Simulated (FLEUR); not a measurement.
# Mo2N (R-3m) in FLEUR: a series of runs

One crystal, Mo2N, is run at these levels: PBEsol+U; tasks: single point.

All numbers are computed with FLEUR MaX-R8.1 (later development tree); they aren't measurements. Logs are shortened: lines on timing, memory, paths and dates and some standing lists are left out, and cuts for length are marked.

## Step 1: The crystal as given

The structure is trigonal, space group R-3m (No. 166). Conventional cell: a = 2.882 Å, b = 2.882 Å, c = 15.006 Å, α = 90.00°, β = 90.00°, γ = 120.00°. Around Mo (site symmetry 3m) lie 3 N at 2.15 Å. N (site symmetry -3m) has 6 Mo at 2.15 Å as nearest neighbours.

The cell comes from a database or a generator and needn't be the stable form of this composition.

## Step 2: Single point, PBEsol+U

File inp.xml:

```xml
<?xml version="1.0" encoding="UTF-8" standalone="no"?>
<fleurInput fleurInputVersion="0.39">
   <comment>
      Mo2N                                                                                                
   </comment>
   <calculationSetup>
      <cutoffs Kmax="4.9" Gmax="15.2" GmaxXC="15.2" numbands="0"/>
      <scfLoop itmax="100" minDistance="0.0002" maxIterBroyd="50" imix="Anderson" alpha="0.05" precondParam="0.0" spinf="2.0" sdNocoIR="T"/>
      <coreElectrons ctail="T" frcor="F" kcrel="0" coretail_lmax="0"/>
      <xcFunctional name="PBEs" relativisticCorrections="F"/>
      <magnetism jspins="1"/>
      <soc l_soc="F" theta="0.0" phi="0.0" spav="F"/>
      <expertModes spex="0" secvar="F"/>
      <geometryOptimization l_f="F" forcealpha="1.0" forcemix="BFGS" epsdisp="0.00001" epsforce="0.00001"/>
      <ldaU l_linMix="F" mixParam="0.05" spinf="1.0"/>
   </calculationSetup>
   <cell>
      <bzIntegration valenceElectrons="33.0" mode="hist" fermiSmearingEnergy="0.00183747">
         <kPointListSelection listName="default-1"/>
         <!-- k-points included here -->
         <xi:include xmlns:xi="http://www.w3.org/2001/XInclude" href="kpts.xml"> </xi:include>
      </bzIntegration>
      <!-- symmetry operations included here -->
      <xi:include xmlns:xi="http://www.w3.org/2001/XInclude" href="sym.xml"> </xi:include>
      <bulkLattice scale="1.0">
         <bravaisMatrix>
            <row-1>    2.7226818409692477     1.5719410937390774     9.4525916270961403</row-1>
            <row-2>   -2.7226818409692477     1.5719410937390774     9.4525916270961403</row-2>
            <row-3>    0.0000000000000000    -3.1438821876671272     9.4525916270961403</row-3>
         </bravaisMatrix>
      </bulkLattice>
   </cell>
   <atomSpecies>
      <species name="Molybdenum (Mo)" element="Mo" atomicNumber="42">
         <mtSphere radius="2.25" gridPoints="753" logIncrement="0.017"/>
         <atomicCutoffs lmax="9" lnonsphr="9"/>
         <electronConfig flipSpins="F">
            <coreConfig>(1s1/2) (2s1/2) (2p1/2) (2p3/2) (3s1/2) (3p1/2) (3p3/2) (3d3/2) (3d5/2)</coreConfig>
            <valenceConfig>(4s1/2) (4p1/2) (4p3/2) (5s1/2) (4d3/2) (4d5/2)</valenceConfig>
            <stateOccupation state="(5s1/2)" spinUp="0.500000" spinDown="0.500000"/>
            <stateOccupation state="(4d3/2)" spinUp="1.000000" spinDown="1.000000"/>
            <stateOccupation state="(4d5/2)" spinUp="1.500000" spinDown="1.500000"/>
         </electronConfig>
         <energyParameters s="5" p="5" d="4" f="4"/>
         <ldaU l="2" U="0.0" J="0.0" l_amf="F"/>
         <lo type="SCLO" l="0" n="4" eDeriv="0"/>
         <lo type="SCLO" l="1" n="4" eDeriv="0"/>
         <lo type="SCLO" l="1" n="4" eDeriv="1"/>
         <lo type="SCLO" l="3" n="4" eDeriv="2"/>
      </species>
      <species name="Nitrogen (N)" element="N" atomicNumber="7">
         <mtSphere radius="1.47" gridPoints="489" logIncrement="0.021"/>
         <atomicCutoffs lmax="8" lnonsphr="8"/>
         <electronConfig flipSpins="F">
            <coreConfig>(1s1/2)</coreConfig>
            <valenceConfig>(2s1/2) (2p1/2) (2p3/2)</valenceConfig>
            <stateOccupation state="(2p1/2)" spinUp="0.500000" spinDown="0.500000"/>
            <stateOccupation state="(2p3/2)" spinUp="1.000000" spinDown="1.000000"/>
         </electronConfig>
         <energyParameters s="2" p="2" d="3" f="4"/>
         <lo type="SCLO" l="0" n="2" eDeriv="2"/>
         <lo type="SCLO" l="1" n="2" eDeriv="2"/>
         <lo type="SCLO" l="2" n="3" eDeriv="2"/>
      </species>
   </atomSpecies>
   <atomGroups>
      <atomGroup species="Molybdenum (Mo)">
         <relPos label="                   1">-.2428914800 -.2428914800 -.2428914800</relPos>
         <relPos label="                   2">.2428914800 .2428914800 .2428914800</relPos>
         <force calculate="T" relaxXYZ="TTT"/>
      </atomGroup>
      <atomGroup species="Nitrogen (N)">
         <relPos label="                   3">.0000000000 .0000000000 .0000000000</relPos>
         <force calculate="T" relaxXYZ="TTT"/>
      </atomGroup>
   </atomGroups>
   <output dos="F" band="F" slice="F">
      <checks vchk="F" cdinf="F"/>
      <bandDOS minEnergy="-.5*Htr" maxEnergy="0.5*Htr" sigma="0.015" storeEVData="T"/>
      <vacuumDOS vacdos="F" integ="F" star="F" nstars="0" locx1="0.0" locy1="0.0" locx2="0.0" locy2="0.0" nstm="0" tworkf="0.0"/>
      <unfoldingBand unfoldBand="F" supercellX="1" supercellY="1" supercellZ="1"/>
      <plotting iplot="0" polar="F">
         <plot TwoD="T" vec1="  1.0  0.0  0.0" vec2="  0.0  1.0  0.0" vec3="  0.0  0.0  1.0" zero="  0.0  0.0  0.0" file="plot"/>
      </plotting>
      <chargeDensitySlicing numkpt="0" minEigenval="0.0" maxEigenval="0.0" nnne="0" pallst="F"/>
      <specialOutput eonly="F"/>
      <moessbauerParams electricFieldGradient="T" isomerShift="T" coreHyperfine="T" valenceHyperfine="T"/>
      <magneticCircularDichroism mcd="F" energyLo="-10.0" energyUp="0.0"/>
   </output>
  <!-- We include the file relax.xml here to enable relaxations (see documentation) -->
  <xi:include xmlns:xi="http://www.w3.org/2001/XInclude" href="relax.xml"> <xi:fallback/> </xi:include>
</fleurInput>
```

File crystal.txt:

```
Mo2N
&input cartesian=F /
1.4407811828  0.8318354037  5.0020960731
-1.4407811828  0.8318354037  5.0020960731
0.0000000000  -1.6636708075  5.0020960731
1.8897261246
1.0 1.0 1.0

3
42 0.7571085200  0.7571085200  0.7571085200
42 0.2428914800  0.2428914800  0.2428914800
7 0.0000000000  0.0000000000  0.0000000000

&kpt div1=9 div2=9 div3=9 gamma=T /
```

Potentials or basis: all-electron, FLAPW.

Run with:

```bash
$ inpgen -f crystal.txt -profile fastHighL
$ # inp.xml edited to the form shown
$ fleur_MPI
```

The log of the run:

```text
Welcome to FLEUR        (www.flapw.de)
      MaX-Release 8.1          (www.max-centre.eu)

 ========== k-point set info ==========
 Selected k-point list: default-1
 k-point list type: mesh
 9 x 9 x 9
 Number of k points: 85

 ------------Calculation Setup---------------------------
 Number of MPI-tasks      :            1
 Number of PE/node        :            1
 Number of OMP-threads    :            1
 Most efficient MPI parallelization for:
           1           5          17          85
 Additional eigenvalue parallelization possible
 Number of basis functions:          582
 Approximate size of matrices (H+S) per k-point:         0.005 GB
 --------------------------------------------------------
 no density matrix found ... skipping LDA+U
 Reset of history
 Iteration:     1   Distance:      28.18637093 me/bohr^3
 Iteration:     2   Distance:      23.37344220 me/bohr^3
 Iteration:     3   Distance:      19.50237621 me/bohr^3
 Iteration:     4   Distance:       9.12498326 me/bohr^3
 Iteration:     5   Distance:       9.47144655 me/bohr^3
 Iteration:     6   Distance:       4.36623799 me/bohr^3
 Iteration:     7   Distance:       1.70759049 me/bohr^3
 Iteration:     8   Distance:       1.24562771 me/bohr^3
 Iteration:     9   Distance:       0.25358448 me/bohr^3
 Iteration:    10   Distance:       0.23933165 me/bohr^3
 Iteration:    11   Distance:       0.04810946 me/bohr^3
 Iteration:    12   Distance:       0.04678728 me/bohr^3
 Iteration:    13   Distance:       0.00365994 me/bohr^3
 Iteration:    14   Distance:       0.00115219 me/bohr^3
 Iteration:    15   Distance:       0.00038215 me/bohr^3
 Iteration:    16   Distance:       0.00005306 me/bohr^3

 ********************************************************************
 Run finished successfully
 Stop message:
   all done
 ********************************************************************
```

Run time: 2.6 min. Hardware: 1 thread of Arm Neoverse V1, shared host; peak memory 0.1 GiB.

What came out:

```yaml
Free_energy: -221758.5643 eV
Band_gap_on_the_k_mesh: none (metal or under the smearing width)
Valence_electrons_inside_the_program's_atomic_spheres: Mo 11.44; N 3.53 (radii Mo 2.25, N 1.47 bohr)
```

Eigenvalues of the final occupation matrices:
| site | spin | trace | eigenvalues |
| --- | --- | --- | --- |
| atom type 1 | 1 | 3.17 | 0.55 0.55 0.69 0.69 0.71 |

Core levels (eV from the Fermi level):
```csv
atom,levels
1 Mo,"1s1/2 -19797.8, 2s1/2 -2793.4, 2p1/2 -2570.0, 2p3/2 -2463.6, 3s1/2 -472.9, 3p1/2 -387.9, 3p3/2 -370.3, 3d3/2 -220.0, 3d5/2 -216.7"
2 Mo,"1s1/2 -19797.8, 2s1/2 -2793.4, 2p1/2 -2570.0, 2p3/2 -2463.6, 3s1/2 -472.9, 3p1/2 -387.9, 3p3/2 -370.3, 3d3/2 -220.0, 3d5/2 -216.7"
3 N,1s1/2 -376.6
```

Caveat: U without spin polarisation on a metal has little footing.

## Step 3: Single point, PBEsol+U

inp.xml: that of step 2 with these lines changed.

```diff
@@ -44,3 +44,3 @@
          <energyParameters s="5" p="5" d="4" f="4"/>
-         <ldaU l="2" U="0.0" J="0.0" l_amf="F"/>
+         <ldaU l="2" U="2" J="0.0" l_amf="F"/>
          <lo type="SCLO" l="0" n="4" eDeriv="0"/>
```

crystal.txt is that of step 2.

Potentials or basis: all-electron, FLAPW.

Run with:

```bash
$ inpgen -f crystal.txt -profile fastHighL
$ # inp.xml edited to the form shown
$ fleur_MPI
```

The log of the run:

```text
Welcome to FLEUR        (www.flapw.de)
      MaX-Release 8.1          (www.max-centre.eu)

 ========== k-point set info ==========
 Selected k-point list: default-1
 k-point list type: mesh
 9 x 9 x 9
 Number of k points: 85

 ------------Calculation Setup---------------------------
 Number of MPI-tasks      :            1
 Number of PE/node        :            1
 Number of OMP-threads    :            1
 Most efficient MPI parallelization for:
           1           5          17          85
 Additional eigenvalue parallelization possible
 Number of basis functions:          582
 Approximate size of matrices (H+S) per k-point:         0.005 GB
 --------------------------------------------------------
 no density matrix found ... skipping LDA+U
 Reset of history
 Iteration:     1   Distance:      28.18637093 me/bohr^3
 Iteration:     2   Distance:      25.02882448 me/bohr^3
 Iteration:     3   Distance:      20.96019051 me/bohr^3
 Iteration:     4   Distance:       9.54031243 me/bohr^3
 Iteration:     5   Distance:       9.47271187 me/bohr^3
 Iteration:     6   Distance:       4.26395077 me/bohr^3
 Iteration:     7   Distance:       1.99646657 me/bohr^3
 Iteration:     8   Distance:       1.42898152 me/bohr^3
 Iteration:     9   Distance:       0.37854252 me/bohr^3
 Iteration:    10   Distance:       0.33118500 me/bohr^3
 Iteration:    11   Distance:       0.10407690 me/bohr^3
 Iteration:    12   Distance:       0.06145071 me/bohr^3
 Iteration:    13   Distance:       0.00909789 me/bohr^3
 Iteration:    14   Distance:       0.00159642 me/bohr^3
 Iteration:    15   Distance:       0.00075771 me/bohr^3
 Iteration:    16   Distance:       0.00012445 me/bohr^3

 ********************************************************************
 Run finished successfully
 Stop message:
   all done
 ********************************************************************
```

Wall time 2.6 min (1 thread of Arm Neoverse V1, shared host); peak memory 0.1 GiB.

What came out:

- Free energy: -221754.2798 eV
- Band gap on the k mesh: none (metal or under the smearing width)
- Valence electrons inside the program's atomic spheres: Mo 11.41; N 3.54 (radii Mo 2.25, N 1.47 bohr)

Levels at points of the mesh, in eV from the Fermi level:
```csv
k point,band 13,band 14,band 15,band 16,band 17,band 18,band 19,band 20,band 21,band 22
"(0.00, 0.00, 0.00)",-4.22,-1.83,-1.47,-1.47,-0.47,0.61,0.61,0.95,0.95,3.75
```

Eigenvalues of the final occupation matrices:
```
       site  spin  trace               eigenvalues
atom type 1     1   3.13  0.52 0.52 0.68 0.68 0.72
```

Core levels (eV from the Fermi level):
| atom | levels |
| --- | --- |
| 1 Mo | 1s1/2 -19798.2, 2s1/2 -2793.8, 2p1/2 -2570.4, 2p3/2 -2464.0, 3s1/2 -473.2, 3p1/2 -388.3, 3p3/2 -370.7, 3d3/2 -220.4, 3d5/2 -217.1 |
| 2 Mo | 1s1/2 -19798.2, 2s1/2 -2793.8, 2p1/2 -2570.4, 2p3/2 -2464.0, 3s1/2 -473.2, 3p1/2 -388.3, 3p3/2 -370.7, 3d3/2 -220.4, 3d5/2 -217.1 |
| 3 N | 1s1/2 -376.6 |

Caveat: U without spin polarisation on a metal has little footing.

## Step 4: Single point, PBEsol+U

inp.xml: that of step 3 with these lines changed.

```diff
@@ -44,3 +44,3 @@
          <energyParameters s="5" p="5" d="4" f="4"/>
-         <ldaU l="2" U="2" J="0.0" l_amf="F"/>
+         <ldaU l="2" U="3" J="0.0" l_amf="F"/>
          <lo type="SCLO" l="0" n="4" eDeriv="0"/>
```

crystal.txt is that of step 3.

Run with:

```bash
$ inpgen -f crystal.txt -profile fastHighL
$ # inp.xml edited to the form shown
$ fleur_MPI
```

It took 2.9 min on 1 thread of Arm Neoverse V1, shared host; peak memory 0.1 GiB.

Results (log left out):

| Quantity | Value |
| --- | --- |
| Free energy | -221752.1528 eV |
| Band gap on the k mesh | none (metal or under the smearing width) |
| Valence electrons inside the program's atomic spheres | Mo 11.40; N 3.55 (radii Mo 2.25, N 1.47 bohr) |

Levels at points of the mesh, in eV from the Fermi level:
| k point | band 14 | band 15 | band 16 | band 17 | band 18 | band 19 | band 20 | band 21 |
| --- | --- | --- | --- | --- | --- | --- | --- | --- |
| (0.00, 0.00, 0.00) | -1.87 | -1.48 | -1.48 | -0.50 | 0.69 | 0.69 | 0.94 | 0.94 |

Eigenvalues of the final occupation matrices:
```tsv
site	spin	trace	eigenvalues
atom type 1	1	3.11	0.51 0.51 0.68 0.68 0.72
```

Core levels (eV from the Fermi level):
| atom | levels |
| --- | --- |
| 1 Mo | 1s1/2 -19798.4, 2s1/2 -2794.0, 2p1/2 -2570.6, 2p3/2 -2464.2, 3s1/2 -473.4, 3p1/2 -388.4, 3p3/2 -370.9, 3d3/2 -220.6, 3d5/2 -217.3 |
| 2 Mo | 1s1/2 -19798.4, 2s1/2 -2794.0, 2p1/2 -2570.6, 2p3/2 -2464.2, 3s1/2 -473.4, 3p1/2 -388.4, 3p3/2 -370.9, 3d3/2 -220.6, 3d5/2 -217.3 |
| 3 N | 1s1/2 -376.5 |

Caveat: U without spin polarisation on a metal has little footing.

## Step 5: Single point, PBEsol+U

inp.xml: that of step 4 with these lines changed.

```diff
@@ -44,3 +44,3 @@
          <energyParameters s="5" p="5" d="4" f="4"/>
-         <ldaU l="2" U="3" J="0.0" l_amf="F"/>
+         <ldaU l="2" U="4" J="0.0" l_amf="F"/>
          <lo type="SCLO" l="0" n="4" eDeriv="0"/>
```

crystal.txt is that of step 4.

Run with:

```bash
$ inpgen -f crystal.txt -profile fastHighL
$ # inp.xml edited to the form shown
$ fleur_MPI
```

It took 2.9 min on 1 thread of Arm Neoverse V1, shared host; peak memory 0.11 GiB.

The run converged. Its results:

| Item | Value |
| --- | --- |
| Free energy | -221750.0368 eV |
| Band gap on the k mesh | none (metal or under the smearing width) |
| Valence electrons inside the program's atomic spheres | Mo 11.38; N 3.55 (radii Mo 2.25, N 1.47 bohr) |

Levels at points of the mesh, in eV from the Fermi level:
| k point | band 13 | band 14 | band 15 | band 16 | band 17 | band 18 | band 19 | band 20 | band 21 | band 22 |
| --- | --- | --- | --- | --- | --- | --- | --- | --- | --- | --- |
| (0.00, 0.00, 0.00) | -4.40 | -1.91 | -1.49 | -1.49 | -0.53 | 0.77 | 0.77 | 0.93 | 0.93 | 3.86 |

Eigenvalues of the final occupation matrices:
```tsv
site	spin	trace	eigenvalues
atom type 1	1	3.09	0.50 0.50 0.68 0.68 0.72
```

Core levels (eV from the Fermi level):
| atom | levels |
| --- | --- |
| 1 Mo | 1s1/2 -19798.6, 2s1/2 -2794.2, 2p1/2 -2570.8, 2p3/2 -2464.4, 3s1/2 -473.6, 3p1/2 -388.6, 3p3/2 -371.1, 3d3/2 -220.8, 3d5/2 -217.5 |
| 2 Mo | 1s1/2 -19798.6, 2s1/2 -2794.2, 2p1/2 -2570.8, 2p3/2 -2464.4, 3s1/2 -473.6, 3p1/2 -388.6, 3p3/2 -371.1, 3d3/2 -220.8, 3d5/2 -217.5 |
| 3 N | 1s1/2 -376.5 |

Caveat: U without spin polarisation on a metal has little footing.

## Step 6: Summary

```tsv
U	gap on the mesh (eV)
Mo d U = 0.0 eV	none
Mo d U = 2 eV	none
Mo d U = 3 eV	none
Mo d U = 4 eV	none
```

Alike in all rows: task single point; level PBEsol+U; potentials or basis all-electron, FLAPW; no spin polarisation; cell as given; k mesh 9 × 9 × 9; smearing fermi-dirac 0.05 eV; kmax 4.9 1/bohr.

Every run on the cell as given and a fine mesh finds a metal.

Caveats: U without spin polarisation on a metal has little footing.

Compare energies only between runs with the same functional and basis.
